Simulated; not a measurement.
The system is CuS.

```
Cu S
1.0
     0.00000    2.43990    2.43990
     2.43990    0.00000    2.43990
     2.43990    2.43990    0.00000
Cu S
1 1
Direct
  0.00000 0.00000 0.00000
  0.50000 0.50000 0.50000
```

Measurements of this composition are mostly on another form, of space group No. 194.

Base run:

* Program: an electronic-structure code
* Functional: PBEsol
* Potentials or basis: all-electron LAPW, scalar-relativistic
* Cutoff: 255 eV (chosen from the basis error)
* Basis error allowed: 0.001 eV/atom
* k mesh: 9 × 9 × 9
* Occupations: fermi-dirac, width 0.05 eV
* Spin: no spin polarisation
* Hubbard terms: Cu d U = 3 eV

Its results: band gap on the k mesh none (metal or under the smearing width); pressure -4.4 GPa.

Task: After a change of settings the same cell gave: band gap on the k mesh none (metal or under the smearing width); pressure -4.0 GPa. Which change was it?
A. hubbard terms from Cu d U = 3 eV to none
B. hubbard terms from Cu d U = 3 eV to Cu d U = 4 eV
C. hubbard terms from Cu d U = 3 eV to Cu d U = 8 eV

Result: B.

Caveats: U is the effective U less J, on atomic orbitals that reach past the spheres; the run has no spin polarisation; U without spin polarisation on a metal has little footing.

Wall time of the runs with 2 atoms in the input: PBEsol single point, 8.1 s; PBEsol+U single point (6 runs), 9.2 to 9.3 s each. They ran on one thread of Arm Neoverse V2. Each time covers all that its run computed. The hosts were shared, and the program was a development build.
